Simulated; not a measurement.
Runs of the program on SnS. It takes space group Cmcm (No. 63, orthorhombic). The conventional cell has a = 4.148 Å, b = 11.480 Å, c = 4.177 Å, α = 90.00°, β = 90.00°, γ = 90.00°. Sn (site symmetry m2m) has 5 S at 2.63 to 2.96 Å as nearest neighbours. Around S (site symmetry m2m) lie 5 Sn at 2.63 to 2.96 Å. Measurements of this composition are mostly on another form, of space group No. 62.

```tsv
task	level	spin	cell	k mesh	cutoff (eV)	smearing	points for each segment of the path	atoms under strain	gap on the mesh (eV)	pressure (GPa)	relaxed volume (Å³/atom)	largest force (eV/Å)
band structure	PBEsol	off	as given	7 × 7 × 7	420	fermi-dirac 0.05 eV	14	-	0.79	-4.3	-	(b)
relaxation of cell and atoms	RPBE+D4	off	relaxed	7 × 7 × 7	420	fermi-dirac 0.05 eV	-	-	-	0.0	22.87	-
relaxation of cell and atoms	RPBE+D3(BJ)	off	relaxed	7 × 7 × 7	420	fermi-dirac 0.05 eV	-	-	none	0.0	18.83	-
band structure	LDA	SOC, no magnetisation	as given	5 × 5 × 5	420	fermi-dirac 0.05 eV	14	-	-	(c)	-	(a)
band structure	r2SCAN	SOC, no magnetisation	as given	5 × 5 × 5	500	fermi-dirac 0.05 eV	14	-	-	-2.7	-	0.61
elastic constants	PBEsol	off	as given	5 × 5 × 5	420	fixed	-	clamped	0.94	-4.3	-	0.48
relaxation of cell and atoms	PBEsol	off	relaxed	7 × 7 × 7	420	fermi-dirac 0.05 eV	-	-	-	0.0	23.06	-
```

Alike in all rows: potentials or basis built-in PAW.

**Question.** Estimate the missing entries.

**Answer.** (a) 0.57; (b) 0.49; (c) -5.8.

Caveats: the PAW data sets come from PBE, with cores solved anew for the run's functional, which leaves a small shift of forces and pressure; the cell was measured hot, at 905 K (some runs); the plane-wave basis is chosen anew once the cell has moved, so the energies of steps on either side of that aren't comparable (some runs); spin-orbit coupling is left out, which moves the levels of the heavy elements (some runs); the k mesh misses the band edges, so the gap on the mesh is wider than the one along the path (some runs); the volume moved by over 15 % (some runs); the volume moved by -24 % from the deposited cell, more than functionals usually miss (some runs).

A k mesh can miss the band edges, and rows without SOC leave out spin-orbit coupling on Sn.

A gap of «none» marks a metal or a gap under the smearing width.

Runs at the PBE level aren't shown here.

Wall-clock times with 4 atoms in the input: PBEsol band structure, 29 s; PBEsol cell relaxation, 65 s; PBEsol elastic-constant run, 78 s; RPBE+D4 cell relaxation, 80 s; RPBE+D3(BJ) cell relaxation, 1.8 min; LDA band structure with spin-orbit coupling, 3.3 min; r2SCAN band structure with spin-orbit coupling, 4.2 min. They ran on 2 threads of AMD EPYC (Zen 3). Launch command: `dft run input.yaml --threads 2 --pin off --max-ram 5632MiB --backend cpu --events-out ev --progress --plain --runs-dir out`. The times give a sense of scale, and aren't a controlled comparison. The hosts were shared, and the program was a development build.
